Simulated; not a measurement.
## Computed properties of Na2CS3 (C2/c)

All numbers come from an electronic-structure code. The values are computed, spin-unpolarised, and not measurements.

Structure: Na2CS3 (C2/c) from a database of computed structures, at its r2SCAN minimum. The symmetry is C2/c (No. 15, monoclinic); conventional cell a = 10.002 Å, b = 6.329 Å, c = 8.517 Å, β = 107.2°, 21.46 Å³ an atom. Around Na lie 6 S at 2.85–3.06 Å and 3 C at 3.17–3.62 Å; around C lie 3 S at 1.72 Å and 6 Na at 3.17–3.62 Å; around S lie 1 C at 1.72 Å and 4 Na at 2.95–2.97 Å; around S lie 1 C at 1.72 Å and 4 Na at 2.85–3.06 Å.

On this one geometry the levels give:
```json
{"level": "r2SCAN", "k mesh": "6×6×4", "gap (eV)": "1.46", "kind": "indirect", "edges": "(1/4, -0.271, 0.021) → (0.385, 0.385, 0.427)", "least direct gap (eV)": "1.88", "rough cost": "2.7 core-minutes"}
{"level": "HSE06", "k mesh": "4×4×2", "gap (eV)": "2.20", "kind": "indirect", "edges": "(1/4, -0.271, 0.021) → (0.385, 0.385, 0.427)", "least direct gap (eV)": "2.65", "rough cost": "22 core-minutes"}
{"level": "PBE0", "k mesh": "4×4×2", "gap (eV)": "2.93", "kind": "indirect", "edges": "(1/4, -0.271, 0.021) → (0.385, 0.385, 0.427)", "least direct gap (eV)": "3.38", "rough cost": "22 core-minutes"}
```
Wave cutoffs: 420 eV, 500 eV (r2SCAN).
Points off the special ones are mesh points or PBE's searched band edges, reused at the other levels. PBE's own run along the path (1.19 eV) came before the search for the edges and missed one, so it isn't listed.
Costs come from shared machines and give only the order. The runs had 8 threads of Arm Neoverse N1, with other jobs on the host.

The HSE06 gap is indirect, 2.20 eV (k = (1/4, -0.271, 0.021) to k = (0.385, 0.385, 0.427)), below the direct gap of 2.65 eV at Y₂.

All these functionals give a gap of the same kind, indirect.

Coordinates of k points refer to the reciprocal vectors of the primitive cell of the runs.

The meshes of the hybrids are coarse, so their gaps aren't converged to the digits shown.
